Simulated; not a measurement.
Input for the program (plane-wave DFT, PAW):

```yaml
crystal:
  lattice:
    - [-3.108, 3.108, 2.436]
    - [3.108, -3.108, 2.436]
    - [3.108, 3.108, -2.436]
  atoms:
    - { symbol: Ta, position: [0.158, 0.658, 0.816] }
    - { symbol: Ta, position: [0.658, 0.842, 0.5] }
    - { symbol: Ta, position: [0.842, 0.342, 0.184] }
    - { symbol: Ta, position: [0.342, 0.158, 0.5] }
    - { symbol: Ni, position: [0.75, 0.75, 0.0] }
    - { symbol: Ni, position: [0.25, 0.25, 0.0] }
basis:
  ecutwfc: 420
kpoints:
  mp_grid: { grid: [10, 10, 10] }
hamiltonian:
  xc: pbesol
scf:
  occupations: { method: gaussian, width: 0.1 }
output:
  forces: true
  stress: true
  eigenvalues: true
relax:
  adjacent_minimum: "off"
  f_tol: 0.01
  max_steps: 40
```

Command:
```bash
dft run input.yaml --threads 1 --pin off --max-ram 2560MiB --backend cpu --events-out ev --progress --plain --runs-dir out
```

Method: DFT PBEsol, scalar-relativistic, plane waves, PAW.

Abridged output (final results; tables in files aren't shown):

```
SCF converged after 6 iterations
Free energy (F): -50837.436923 eV
Harris-Foulkes:  -50837.436923 eV  (|F-HF|=4.46e-9)
Internal energy: -50837.406917 eV  (E = F + TS)
E sigma→0 (E₀):  -50837.421920 eV
Entropy (-TS):   -0.030006 eV (-5.001 meV/atom)
Fermi energy:    18.605433 eV
--- Per-component energies (eV) ---
  E_band       = -1009.358763
  E_kinetic    = 2025.269275
  E_local      = -10839.196035  (includes V_loc(G=0)·N_el)
  E_nonlocal   = 1324.297087
  E_hartree    = 4500.702410
  E_xc         = -1038.252851
  E_vxc        = -1035.699283  (∫ρ·V_xc dr)
  E_paw        = -36267.173331  (= ΣΔE_a)
  E_vpaw       = -1485.445707  (= ΣTr[D̂ρ^β])
  E_aug_tail   = 0.001631  (compensation charges beyond the density's cutoff)
  E_ewald      = -10544.304266
  E_core_change = 1.249164  (= ΣΔE_core)
  E_smearing   = -0.030006  (= −TS)
--- Forces (eV/Å), atoms counted from 1 ---
  atom   1  Ta     0.00315376     0.00315376     0.00000000
  atom   2  Ta    -0.00315376     0.00315376     0.00000000
  atom   3  Ta    -0.00315376    -0.00315376     0.00000000
  atom   4  Ta     0.00315376    -0.00315376     0.00000000
  atom   5  Ni     0.00000000     0.00000000     0.00000000
  atom   6  Ni     0.00000000     0.00000000     0.00000000
--- Stress (GPa, compression-positive) ---
       -6.388936       0.000000       0.000000
        0.000000      -6.388936       0.000000
        0.000000       0.000000      -7.350269
  P = ⅓ Tr σ = -6.7094 GPa (-67.094 kbar)
--- Band table (eV; the first three rows and the last of 102) ---
  k-point 0: bands = ["-84.8798", "-84.8647", "-48.9912", "-48.9465", "-48.8961", "-48.8961", "-45.5276", "-45.3812", "-45.3732", "-45.3732", "-45.3587", "-45.3587", "-15.7531", "-15.7347", "-15.6336", "-15.6336", "-15.5579", "-15.5579", "-15.4178", "-15.4013", "-15.3833", "-15.0705", "-15.0705", "-15.0704", "10.0351", "14.1370", "14.1797", "14.5283", "14.5283", "15.2599", "15.8342", "15.9909", "16.0269", "16.4245", "16.7459", "16.7459", "16.8482", "16.8482", "17.1057", "17.5658", "17.5658", "17.8318", "18.2054", "18.2054", "18.6906", "18.8787", "19.5645", "20.0784", "20.1209", "20.2113", "20.2113", "22.6629", "22.9194"]
  k-point 1: bands = ["-84.8798", "-84.8647", "-48.9899", "-48.9463", "-48.8979", "-48.8961", "-45.5276", "-45.3812", "-45.3732", "-45.3730", "-45.3587", "-45.3587", "-15.7457", "-15.7397", "-15.6514", "-15.6340", "-15.5566", "-15.5454", "-15.3983", "-15.3954", "-15.3873", "-15.0871", "-15.0747", "-15.0708", "10.1482", "14.0662", "14.1936", "14.5842", "14.5942", "15.1406", "15.8154", "15.8206", "15.9730", "16.3754", "16.7253", "16.8528", "16.8910", "16.9120", "17.0591", "17.5287", "17.5340", "17.8436", "18.1123", "18.2288", "18.7343", "18.8353", "19.6578", "20.1099", "20.1636", "20.2053", "20.2177", "22.7151", "22.8052"]
  k-point 2: bands = ["-84.8798", "-84.8647", "-48.9861", "-48.9456", "-48.9028", "-48.8962", "-45.5274", "-45.3812", "-45.3732", "-45.3724", "-45.3587", "-45.3586", "-15.7540", "-15.7173", "-15.6878", "-15.6351", "-15.5515", "-15.5189", "-15.4094", "-15.3808", "-15.3449", "-15.1324", "-15.0875", "-15.0719", "10.4788", "13.8725", "14.3533", "14.6419", "14.7365", "14.8410", "15.4658", "15.8061", "15.9301", "16.1506", "16.5984", "16.8649", "16.8906", "17.0167", "17.0726", "17.5070", "17.6182", "17.8731", "17.8825", "18.3064", "18.7148", "18.8126", "19.8969", "20.0683", "20.1926", "20.2174", "20.5010", "22.5449", "22.8407"]
  k-point 101: bands = ["-84.8799", "-84.8647", "-48.9372", "-48.9371", "-48.9371", "-48.9223", "-45.5263", "-45.3812", "-45.3713", "-45.3713", "-45.3586", "-45.3586", "-15.8924", "-15.7495", "-15.6384", "-15.4869", "-15.4634", "-15.4634", "-15.4394", "-15.3114", "-15.2479", "-15.2479", "-15.1873", "-15.1873", "13.5798", "13.9085", "13.9085", "14.1995", "14.2658", "15.1949", "15.1949", "15.4961", "15.6457", "15.6770", "15.7108", "15.8400", "16.6934", "16.6934", "16.8670", "17.0244", "17.4805", "17.4805", "18.0639", "18.8736", "19.3810", "19.3810", "19.4260", "20.0856", "20.8867", "20.9574", "21.3169", "21.3169", "22.7990"]
--- Relaxed structure (3 steps of the walk, 2 accepted, 0 SCFs on fresh bases) ---
  F+E_penalty+E_count = -50837.43692313 eV   max|allowed force component| = 3.154e-3 eV/Å
  atoms:
    - { symbol: Ta, position: [0.15899609, 0.65899609, 0.81799218] }
    - { symbol: Ta, position: [0.65899609, 0.84100390, 0.50000000] }
    - { symbol: Ta, position: [0.84100390, 0.34100390, 0.18200781] }
    - { symbol: Ta, position: [0.34100390, 0.15899609, 0.5] }
    - { symbol: Ni, position: [0.75000000, 0.75000000, 0.0] }
    - { symbol: Ni, position: [0.25, 0.25, 0.0] }
```

The relaxation met its thresholds.

It took 93 s on 1 thread of Arm Neoverse V1, with other jobs on the host, peak memory 0.62 GiB.

Spin–orbit coupling is left out, which can shift energies with elements as heavy as these. Spin polarisation was left out, and a magnetic state may lie lower.